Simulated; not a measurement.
Working through a relaxation of the ions of YB2, space group P6/mmm

Computed with an electronic-structure code, Python API.

The cells in order, each with its output:

In [1]:
```python
from pathlib import Path

import dft as az
from ase import Atoms
from ase.data import atomic_numbers
from ase.io import write
from ase.io.cube import read_cube_data
from ase.neighborlist import neighbor_list
from ase.units import Bohr
import numpy as np
import spglib
```

In [2]:
```python
crystal = (
    az.Lattice.of((3.3042, 0.0, 0.0), (-1.6521, 2.861521, 0.0), (0.0, 0.0, 3.8465))
    .atom('Y', (0.0, 0.0, 0.0))
    .atom('B', (1 / 3, 2 / 3, 0.5))
    .atom('B', (2 / 3, 1 / 3, 0.5))
)
# push one atom off its site

model = (
    crystal.move(1, to=(0.37873, 0.666667, 0.5)).calculation()
    .kpoints(length=18)
    .occupations('fermi_dirac', width=0.1)
    .relax(force_tolerance=0.005, max_steps=100)
    .density()
    .output_files(volumetric_format=['cube', 'npy'])
)
steps = []
```

In [3]:
```python
def collect(event):
    if event['event'] == 'relax_step':
        steps.append(event['data'])
```

In [4]:
```python
res = model.session().plan().execute(on_event=collect)
summary = res.report
```
```text
DeckWarning: basis.ecutwfc = 420 eV, auto-derived from the records' recommended cutoffs: set by Y (normal level)
```

In [5]:
```python
summary['free_energy_ev']
```
Out [5]:
```text
-4162.255670904925
```

In [6]:
```python
res.unlabelled_reasons
```

In [7]:
```python
summary['kweights']
```
Out [7]:
```text
[0.005555555555555556, 0.011111111111111112, 0.011111111111111112, 0.011111111111111112,
 0.022222222222222223, 0.022222222222222223, 0.011111111111111112, 0.022222222222222223,
 0.022222222222222223, 0.005555555555555556, 0.011111111111111112, 0.011111111111111112,
 0.011111111111111112, 0.022222222222222223, 0.022222222222222223, 0.011111111111111112,
 0.022222222222222223, 0.022222222222222223, 0.011111111111111112, 0.022222222222222223,
 0.022222222222222223, 0.011111111111111112, 0.022222222222222223, 0.022222222222222223,
 0.011111111111111112, 0.022222222222222223, 0.022222222222222223, 0.011111111111111112,
 0.022222222222222223, 0.022222222222222223, 0.011111111111111112, 0.022222222222222223,
 0.022222222222222223, 0.011111111111111112, 0.022222222222222223, 0.022222222222222223,
 0.011111111111111112, 0.022222222222222223, 0.022222222222222223, 0.011111111111111112,
 0.022222222222222223, 0.022222222222222223, 0.011111111111111112, 0.022222222222222223,
 0.022222222222222223, 0.011111111111111112, 0.022222222222222223, 0.022222222222222223,
 0.005555555555555556, 0.011111111111111112, 0.011111111111111112, 0.011111111111111112,
 0.022222222222222223, 0.022222222222222223, 0.011111111111111112, 0.022222222222222223,
 0.022222222222222223, 0.005555555555555556, 0.011111111111111112, 0.011111111111111112]
```

In [8]:
```python
print('step   energy (eV)     max comp. (eV/A)  SCF')
for s in steps:
    print(f'{s["step"]:4d} {s["lagrangian_ev"]:15.5f} {s["allowed_force_max_ev_ang"]:12.4f} {s["n_scf"]:5d}')
```
```text
step   energy (eV)     max comp. (eV/A)  SCF
   1     -4162.15314       1.3980     6
   2     -4162.16207       1.1554     5
   3     -4162.25566       0.0091     5
   4     -4162.25566       0.0093     3
   5     -4162.25567       0.0001     3
```

In [9]:
```python
first, last = steps[0], steps[-1]
symbols = [site.symbol for site in res.lattice.sites]
print(f'energy gained {first["lagrangian_ev"] - last["lagrangian_ev"]:.4f} eV in {len(steps) - 1} steps')
```
```text
energy gained 0.1025 eV in 4 steps
```

In [10]:
```python
print('atom   start x y z (A)              end x y z (A)')
for symbol, a, b in zip(symbols, first['positions_ang'], last['positions_ang']):
    print(f'{symbol:3s}', ' '.join(f'{v:8.4f}' for v in a), '  ', ' '.join(f'{v:8.4f}' for v in b))
```
```text
atom   start x y z (A)              end x y z (A)
Y     0.0000   0.0000   0.0000      0.0500   0.0000  -0.0000
B     0.1500   1.9077   1.9232      0.0500   1.9077   1.9232
B     1.6521   0.9538   1.9232      1.7021   0.9538   1.9232
```

In [11]:
```python
relaxed = Atoms(symbols, positions=[site.position_ang for site in res.lattice.sites], cell=res.lattice.cell_ang, pbc=True)
write('relaxed.extxyz', relaxed, format='extxyz')
```

In [12]:
```python
fractions = [site.position_frac for site in res.lattice.sites]
numbers = [atomic_numbers[s] for s in symbols]
for tolerance in (1e-3, 1e-2, 1e-1):
    print(f'space group at {tolerance} A:', spglib.get_spacegroup((res.lattice.cell_ang, fractions, numbers), symprec=tolerance))
```
```text
space group at 0.001 A: P6/mmm (191)
space group at 0.01 A: P6/mmm (191)
space group at 0.1 A: P6/mmm (191)
```

In [13]:
```python
final = Atoms(symbols, positions=last['positions_ang'], cell=res.lattice.cell_ang, pbc=True)
i, j, d = neighbor_list('ijd', final, 4.5)
print('neighbours within 1.2 times the shortest distance of each atom (A)')
for atom in range(len(final)):
    near = [m for m in np.argsort(d) if i[m] == atom]
    shell = [m for m in near if d[m] < 1.2 * d[near[0]]]
    print(f'{symbols[atom]}{atom} ({len(shell)}):', ', '.join(f'{symbols[j[m]]} {d[m]:.3f}' for m in shell))
```
```text
neighbours within 1.2 times the shortest distance of each atom (A)
Y0 (12): B 2.709, B 2.709, B 2.709, B 2.709, B 2.709, B 2.709, B 2.709, B 2.709, B 2.709, B 2.709, B 2.709, B 2.709
B1 (3): B 1.908, B 1.908, B 1.908
B2 (3): B 1.908, B 1.908, B 1.908
```

In [14]:
```python
n_atoms = len(summary['lattice']['sites'])
print('F =', round(summary['free_energy_ev'], 4), 'eV for', n_atoms, 'atoms')
print('E(sigma -> 0) =', round(summary['energy_sigma0_ev'], 4), 'eV, TS =', round(summary['entropy_ts_ev'], 5), 'eV')
print('closed by', summary['closed_by'], 'after', summary['n_iterations'], 'iterations')
```
```text
F = -4162.2557 eV for 3 atoms
E(sigma -> 0) = -4162.2343 eV, TS = 0.04276 eV
closed by deck_thresholds after 3 iterations
```

In [15]:
```python
rho = res.density()
total = sum(ch.density_e_per_ang3 for ch in rho.channels[:2]) if len(rho.channels) < 3 else rho.channels[0].density_e_per_ang3
print('grid', rho.dims, 'electrons', round(float(total.mean() * rho.cell_volume_ang3), 4))
profile = total.mean(axis=(1, 2))
print('planar average along grid axis 0 (e/A^3):')
print(np.array2string(profile[:: max(len(profile) // 16, 1)], precision=4))
```
```text
grid (24, 24, 27) electrons 17.0
planar average along grid axis 0 (e/A^3):
[0.7107 0.7084 0.6883 0.6456 0.5802 0.5017 0.4261 0.3675 0.3327 0.3203
 0.3225 0.3297 0.3346 0.3337 0.3277 0.321  0.3218 0.3398 0.3813 0.4456
 0.5236 0.5999 0.6597 0.6959]
```

In [16]:
```python
# cube files hold the density in electrons per cubic bohr
folder = Path(res.write_results('cubes'))
print('\n'.join((folder / 'rho.cube').read_text().splitlines()[: 6 + 3]))
values, cube_atoms = read_cube_data(str(folder / 'rho.cube'))
print('electrons from the file:', round(values.mean() * cube_atoms.get_volume() / Bohr ** 3, 3))
```
```text
dft rho
values in e/bohr^3 (x slowest, z fastest)
    3    0.000000    0.000000    0.000000
   24    0.260168    0.000000    0.000000
   24   -0.130084    0.225312    0.000000
   27    0.000000    0.000000    0.269216
   39   39.000000    0.094499    0.000008   -0.000000
    5    5.000000    0.094485    3.604991    3.634416
    5    5.000000    3.216490    1.802494    3.634416
electrons from the file: 17.0
```

It writes `relaxed.extxyz`:
```text
3
Lattice="3.3042 0.0 0.0 -1.6521 2.861521 0.0 0.0 0.0 3.8465" Properties=species:S:1:pos:R:3 pbc="T T T"
Y        0.05000696       0.00000399      -0.00000000
B        0.04999919       1.90767901       1.92325000
B        1.70209297       0.95383896       1.92325000
```

Caveats:
- Total energies depend on the potentials; only differences at equal settings carry meaning. A total without «per atom» is that of the cell as typed.
- The mesh is modest for a metal, so energies can be off by several to tens of meV an atom and pressures by half a GPa or more; differences at equal mesh fare better.
- Energies along a relaxation are free energies. A last row that repeats the one before re-solves the same geometry more tightly.
- No functional is typed, so the default, PBE, holds.
- Densities and potentials on the grid are those of the valence electrons, and inside the cores they hang on the potentials used.
- The structure is a deposited one; some such entries were measured under pressure or heat, so a shift against it needn't be the functional's error alone.
- Warnings are shown shortened and without file and line.
- Timing: 17 s on 1 thread of Arm Neoverse N1 (shared host), peak memory 0.45 GiB.

(Lines on the test bed's own set-up are left out of the output.)
